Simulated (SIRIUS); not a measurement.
Crystal: AlP.

```
P Al
1.0
     0.00000    2.72550    2.72550
     2.72550    0.00000    2.72550
     2.72550    2.72550    0.00000
P Al
1 1
Direct
  0.75000 0.75000 0.75000
  0.00000 0.00000 0.00000
```

| Quantity | Value |
| --- | --- |
| Program | SIRIUS 7.10.0 |
| Task | single point |
| Functional | PBE |
| Potentials or basis | PseudoDojo 0.4.1 PBE standard (scalar relativistic) |
| Cutoff | 611 eV |
| Density cutoff | 2443 eV |
| k mesh | 8 × 8 × 8 |
| Occupations | fermi-dirac, width 0.05 eV |
| Spin | no spin polarisation |

On this cell: pressure 2.7 GPa; largest force zero by symmetry; band gap on the k mesh 1.57 eV.

The same run follows on a disturbed copy (atoms moved at random, drawn with an rms of 0.05 Å):

```xyz
2
Lattice="0.0000 2.7255 2.7255 2.7255 0.0000 2.7255 2.7255 2.7255 0.0000" Properties=species:S:1:pos:R:3 pbc="T T T"
P     4.0325    4.0841    4.1323
Al   -0.0280    0.0065   -0.0133
```

Question: What changes?

Answer: The energy moves by +11.2 meV/atom; pressure 2.8 GPa; largest force 0.704 eV/Å; band gap on the k mesh 1.39 eV.

Forces on the atoms (eV/Å):
```
P    0.312  0.163 -0.609
Al  -0.312 -0.163  0.609
```

Stress tensor (GPa, compression positive):
```
 2.86  2.08 -0.52
 2.08  2.89 -1.05
-0.52 -1.05  2.71
```

A k mesh can miss the band edges.

Run times: of two timed runs behind this (PBE single point; inputs of 2 atoms), the shorter needed 15 s of wall time and the longer 1.9 min, on one thread of Arm Neoverse V1. The hosts were shared with other jobs, which can slow a run.
